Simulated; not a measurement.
This script for a single point of ZrB, space group Fm-3m with the program, Python API holds a mistake.

Contents of `zrb.extxyz`:
```text
2
Lattice="0.0 4.3935525 4.3935525 4.3935525 0.0 4.3935525 4.3935525 4.3935525 0.0" Properties=species:S:1:pos:R:3 pbc="T T T"
Zr    0.00000000    0.00000000    0.00000000
B     4.39355250    4.39355250    4.39355250
```

Script `scf_zrb.py`:
```python
"""SCF run for ZrB."""

from collections import Counter
import warnings

import dft as az

warnings.simplefilter("ignore", az.DeckWarning)

structure = az.Crystal.from_extxyz("zrb.extxyz")

# the calculation
job = (
    structure.calculation()
    .occupations("methfessel_paxton")
    .functional("r2scan", dispersion="d3bjatm")
    .kpoints(spacing=0.26)
    .basis(500)
    .scf(max_iterations=95)
)
session = job.session()
planned = session.plan(threads=1)
result = planned.execute()
r = result.report

print(f"free energy      {r['free_energy_ev']:.5f} eV")
print(f"per atom         {r['free_energy_ev'] / len(result.lattice.sites):.5f} eV")
print(f"SCF iterations   {r['n_iterations']}  (converged: {r['converged']})")

told = Counter((n["data"]["severity"], n["data"]["kind"]) for n in result.notices if n["event"] == "notice")
for (severity, kind), count in sorted(told.items()):
    print(f"{severity:8s} {kind} x{count}")

print(job.to_yaml())
```

```console
$ python scf_zrb.py
free energy      -4339.75633 eV
per atom         -2169.87816 eV
SCF iterations   9  (converged: True)
audit    band_cg_iterations x1
audit    preconditioner_resolved x1
crystal:
  lattice:
    - [0.0, 4.3935525, 4.3935525]
    - [4.3935525, 0.0, 4.3935525]
    - [4.3935525, 4.3935525, 0.0]
  atoms:
    - { symbol: Zr, position: [0.0, 0.0, 0.0] }
    - { symbol: B, position: [0.5, 0.5, 0.5] }
basis:
  ecutwfc: 500.0
kpoints:
  mp_grid:
    kspacing: 0.26
hamiltonian:
  xc: r2scan
  dispersion: d3bjatm
scf:
  max_iter: 95
  occupations:
    method: methfessel_paxton
```

No error stopped it. What is wrong with the input all the same?

The fault: lengths in bohr are read as angstrom. The cap on steps that the faulty run carried goes too. The change:

```diff
--- before
+++ after
@@ -18,3 +18,2 @@
     .basis(500)
-    .scf(max_iterations=95)
 )
--- zrb.extxyz
+++ zrb.extxyz
@@ -2 +2 @@
-Lattice="0.0 4.3935525 4.3935525 4.3935525 0.0 4.3935525 4.3935525 4.3935525 0.0" Properties=species:S:1:pos:R:3 pbc="T T T"
+Lattice="0.0 2.325 2.325 2.325 0.0 2.325 2.325 2.325 0.0" Properties=species:S:1:pos:R:3 pbc="T T T"
@@ -4 +4 @@
-B     4.39355250    4.39355250    4.39355250
+B     2.32500000    2.32500000    2.32500000
```

After the fix:

```console
$ python scf_zrb.py
free energy      -4352.35777 eV
per atom         -2176.17889 eV
SCF iterations   6  (converged: True)
audit    band_cg_iterations x1
audit    preconditioner_resolved x1
crystal:
  lattice:
    - [0.0, 2.325, 2.325]
    - [2.325, 0.0, 2.325]
    - [2.325, 2.325, 0.0]
  atoms:
    - { symbol: Zr, position: [0.0, 0.0, 0.0] }
    - { symbol: B, position: [0.5, 0.5, 0.5] }
basis:
  ecutwfc: 500.0
kpoints:
  mp_grid:
    kspacing: 0.26
hamiltonian:
  xc: r2scan
  dispersion: d3bjatm
scf:
  occupations:
    method: methfessel_paxton
```

Caveats:
- Absolute energies stand on the zero of these potentials, so only differences at equal settings mean something.
- Dispersion corrections can be off by several per cent in the lattices of metals, and by several GPa in the pressure at a fixed cell.
- For a metal this k-point mesh is coarse: on a finer one energies can move by several to tens of meV an atom and pressures by half a GPa or more, differences at one mesh by less.
- The structure is a deposited one; some such entries were measured under pressure or heat, so a shift against it needn't be the functional's error alone.

(Lines on the test bed's own set-up are left out of the output.)

Time and hardware: 4 timed runs behind this (inputs of 2 atoms) needed 1.3 to 3.6 s of wall time each, on one thread (processor not recorded). The program was a development build.
